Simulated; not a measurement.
# Cs₂LiPrF₆, space group Fm-3m: a conversion between chain and input file

Program: an electronic-structure code, Python API.

The script, `convert.py`:
```python
from pathlib import Path

import dft as az

crystal = (
    az.Lattice.fcc(9.1118)
    .space_group(225)
    .atom('Cs', [0.25, 0.25, 0.75])
    .atom('Li', [0.5, 0.0, 0.0])
    .atom('Pr', [0.0, 0.0, 0.0])
    .atom('F', [0.254704, 0.0, 0.0])
    .primitive()
    .moments(Pr=2)
)

job = (
    crystal.calculation()
    .functional(az.Functional.PBE)
    .kpoints(5, 5, 5)
    .occupations(az.OccupationsMethod.COLD, width=0.05)
    .spin('collinear')
    .phonons('fd', supercell=2, temperatures=(0, 800, 100))
)
Path('written.yaml').write_text(job.to_yaml())
back = az.Calculation.from_yaml('written.yaml')
print(back.to_python())
print('same input:', back.to_yaml() == job.to_yaml())
```

```console
$ python convert.py
(
    az.Lattice.fcc(9.1118)
    .space_group(225)
    .atom("Cs", (0.25, 0.25, 0.75))
    .atom("Li", (0.5, 0.0, 0.0))
    .atom("Pr", (0.0, 0.0, 0.0))
    .atom("F", (0.254704, 0.0, 0.0))
    .primitive()
    .moments({"Pr": 2.0})
    .calculation()
    .kpoints(5, 5, 5)
    .functional("pbe")
    .spin("collinear")
    .occupations(method="cold", width=0.05)
    .phonons(method="fd", supercell=(2, 2, 2), temperatures=(0.0, 800.0, 100.0))
)

same input: True
```

`written.yaml`, as written:
```yaml
crystal:
  lattice:
    bravais: fcc
    a: 9.1118
  space_group: 225
  atoms:
    - { symbol: Cs, position: [0.25, 0.25, 0.75] }
    - { symbol: Li, position: [0.5, 0.0, 0.0] }
    - { symbol: Pr, position: [0.0, 0.0, 0.0] }
    - { symbol: F, position: [0.254704, 0.0, 0.0] }
  reduce_to_primitive: true
kpoints:
  mp_grid:
    grid: [5, 5, 5]
hamiltonian:
  xc: pbe
magnetization:
  spin_polarized: true
  per_species:
    Pr: 2.0
scf:
  occupations:
    method: cold
    width: 0.05
phonons:
  method: fd
  supercell: [2, 2, 2]
  temperatures:
    t_min: 0.0
    t_max: 800.0
    t_step: 100.0
```

The input is only written out: it wasn't run, and its settings aren't tested. The structure comes from a database and needn't be a stable phase.

The run behind this (10 atoms in its input) took 0.4 s on one thread of Intel Xeon Platinum 8488C (Sapphire Rapids). The host was shared, so the time is rough. The program was a development build.
